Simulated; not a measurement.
**NbP$_{2}$: a faulty run and its cure**

The input below was meant for crystalline NbP$_{2}$, with r2SCAN, plane waves and PAW.

```yaml
crystal:
  lattice:
    - [4.4440017392, -1.6518649596, 0.0]
    - [4.4440017392, 1.6518649596, 0.0]
    - [-3.6822424675, 0.0, 6.6228937678]
  atoms:
    - { symbol: Nb, position: [0.84014981, 0.84014981, 0.79883344] }
    - { symbol: Nb, position: [0.15985019, 0.15985019, 0.20116656] }
    - { symbol: P, position: [0.59729157, 0.59729157, 0.90151873] }
    - { symbol: P, position: [0.40270843, 0.40270843, 0.09848127] }
    - { symbol: P, position: [0.13267672, 0.13267672, 0.52639047] }
    - { symbol: P, position: [0.86732328, 0.86732328, 0.47360953] }
basis:
  ecutwfc: 500
kpoints:
  mp_grid: { grid: [12, 12, 6] }
hamiltonian:
  xc: r2scan
scf:
  occupations: { method: gaussian, width: 0.1 }
  n_extra_bands: 0
output:
  forces: true
  stress: true
  eigenvalues: true
```

Command:

```bash
dft run input.yaml --threads 1 --pin off --max-ram 2560MiB --backend cpu --events-out ev --progress --plain --runs-dir out
```

From the log:

```text
Error: inconsistent input (scf.n_extra_bands, scf.occupations.method): n_bands = 23 leaves no empty band above the 23 bands per channel that the deck's 46 electrons occupy, and the occupations search for the Fermi level (a smearing at a finite width, or tetrahedra): a level found among occupied bands alone can fill a metal as an insulator …
```

Problem. What is wrong, and how is it cured?

Solution. The fault is no empty bands beside a smearing. A smearing spreads electrons over states above the Fermi level, and these must be among the bands solved. The cure is more bands.

The change to the input:

```diff
 scf:
-  n_extra_bands: 0
```

The mended run converges, with a pressure of -1.17 GPa, a largest force of 0.102 eV/Å, no gap.

The mended run took 2.8 min on 1 thread of Intel(R) Xeon(R) Processor @ 2.50GHz (Skylake/Cascade Lake), on a shared host, peak memory 1.1 GiB.